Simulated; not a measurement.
## GaAs: single point with PBE0

The system is GaAs.

```xyz
2
Lattice="-2.4781 2.6317 1.4848 2.4781 -2.6317 1.4848 2.4781 2.6317 -1.4848" Properties=species:S:1:pos:R:3 pbc="T T T"
As    0.0000    0.0000    2.8284
Ga    0.0000    2.6317    0.3031
```

Measurements of this composition are mostly on another form, of space group No. 216.

```
Program             : unnamed code
Task                : single point
Functional          : PBE0
Potentials or basis : built-in PAW
Cutoff              : 420 eV (not typed: the program's choice for these potentials)
k mesh              : 4 × 4 × 4
Occupations         : fermi-dirac, width 0.05 eV
Spin                : spin-orbit coupling, no magnetisation
```

```
Pressure               : -4.5 GPa
Largest force          : 0.082 eV/Å
Band gap on the k mesh : none (metal or under the smearing width)
```

Forces in eV/Å, atoms in the order of the input:
```
As   0.000  0.000 -0.082
Ga   0.000  0.000  0.082
```

Stress tensor (GPa, compression positive):
```
 -4.22   0.00   0.00
  0.00 -10.08   0.00
  0.00   0.00   0.75
```

Levels at points of the mesh, in eV from the Fermi level:
```
              k point  band 26  band 27  band 28  band 29  band 30  band 31
   (0.00, 0.00, 0.00)    -2.51    -2.06    -2.06     5.23     5.23     5.94
  (0.00, 0.00, -0.50)    -0.34     3.17     3.17     4.07     4.07     4.41
  (0.00, -0.50, 0.00)    -2.75    -2.20    -2.20    -1.78    -1.78     4.55
 (0.00, -0.50, -0.50)    -2.00    -1.39    -1.39    -0.60    -0.60     3.32
(-0.50, -0.50, -0.50)    -6.34    -6.04    -6.04     4.18     4.18     7.68
```

Run time: 58 s on 1 × NVIDIA H100 80GB HBM3 with 2 threads of AMD EPYC 7R13 Processor (Zen 3), with other jobs on the host, peak memory 2 GiB.

Caveat: the k mesh is coarse (spacing up to 0.62 Å⁻¹), so the values aren't converged, least of all with exact exchange; the PAW data sets come from PBE, with cores solved anew for the run's functional, which leaves a small shift of forces and pressure; the thresholds are loose for stress.
